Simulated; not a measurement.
The elements of this relaxed crystal are hidden behind letters.

```
lattice vectors (Å)
   5.8741    0.0000    0.0000
   0.0000    3.5582    0.0000
   0.0000    0.0000    6.3457
fractional positions
X 0.8139 0.7500 0.5771
X 0.1861 0.2500 0.4229
X 0.6861 0.2500 0.0771
X 0.3139 0.7500 0.9229
Z 0.9966 0.7500 0.1904
Z 0.0034 0.2500 0.8096
Z 0.5034 0.2500 0.6904
Z 0.4966 0.7500 0.3096
```

The calculation used an electronic-structure code, DFT PBE, scalar-relativistic, plane waves, PAW. The final run on the 8-atom cell used 420 eV, a Γ-centred 6×10×6 mesh, 0.10 eV smearing and no spin polarisation.

* Space group: Pnma (No. 62)
* Conventional cell: a = 5.874 Å, b = 3.558 Å, c = 6.346 Å
* Volume per atom: 16.58 Å³
* Density: 8.97 g/cm³
* Energy over the elements: −0.46 eV/atom
* Gap on the 6×10×6 mesh of the 8-atom cell: 0 eV (a metal)

Energies are uncorrected and count from the elements' standard states at the same level.

Task: X is a p-block element of period 4 and Z is a d-block element of period 5. Which elements are they?

Result: X = Ge, Z = Pd, so the formula is GePd, here in the MnP type. Density times volume gives a mean mass of 8.97 × 16.58/1.6605 = 89.6 u per atom, and this set has 89.5 u. Among the elements that the hints allow, noble gases aside, only these give it. Around Ge lie 6 Pd at 2.52–2.68 Å and 2 Ge at 2.98 Å; Pd has 6 Ge at 2.52–2.68 Å and 4 Pd at 3.00–3.03 Å.

Symmetry constrained the relaxation, so the result can be a saddle point.

Wall times with 8 atoms in the input, where recorded: PBE single point (2 runs), 15 to 74 s each; PBE cell relaxation (2 runs), 1.7 to 4.5 min each. They ran on one thread of Intel Xeon Platinum 8259CL (Skylake/Cascade Lake). The times give a sense of scale, and aren't a controlled comparison. The hosts were shared with other jobs. The program was a development build.
